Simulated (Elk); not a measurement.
**AlAs in Elk: convergence with rgkmax**

AlAs:

```
As Al
1.0
     0.00000    2.83040    2.83040
     2.83040    0.00000    2.83040
     2.83040    2.83040    0.00000
As Al
1 1
Direct
  0.75000 0.75000 0.75000
  0.00000 0.00000 0.00000
```

| Property | Result |
| --- | --- |
| Program | Elk 11.2.3 (patched build) |
| Task | convergence study |
| Functional | PBEsol |
| Potentials or basis | APW+lo |
| rgkmax | 4 |
| k mesh | 8 × 8 × 8 |
| Occupations | fermi-dirac, width 0.05 eV |
| Spin | no spin polarisation |

These are the settings of the first run; the series varies rgkmax, with any setting tied to it.

Hardware: 4 threads of Arm Neoverse V1, on a shared host.

Task: The values tried are 4, 5, 6, 7, 8, 9, 10, 11, loosest first. From which on does the gap on the mesh stay within 0.01 eV of the tightest run that finished?

Result: From 6 on.

| rgkmax | energy less the tightest run, at zero smearing (meV/atom) | gap on the mesh (eV) | SCF cycles | CPU time (s) | peak memory (GiB) |
| --- | --- | --- | --- | --- | --- |
| 4 | 1611.05 | 1.285 | 16 | 20 | 0.09 |
| 5 | 558.37 | 1.355 | 16 | 22 | 0.09 |
| 6 | 176.45 | 1.336 | 16 | 26 | 0.1 |
| 7 | 48.68 | 1.334 | 16 | 33 | 0.1 |
| 8 | 12.27 | 1.333 | 16 | 50 | 0.11 |
| 9 | 2.66 | 1.332 | 16 | 85 | 0.13 |
| 10 | 0.45 | 1.332 | 16 | 160 | 0.18 |
| 11 | 0.00 | 1.332 | 16 | 290 | 0.22 |

Against the tightest run, the energy stays within 1 meV/atom from 10 on. The tightest run that finished is the yardstick and may itself not be fully converged.

Caveat, for the tightest run too: some core charge leaks from the spheres.
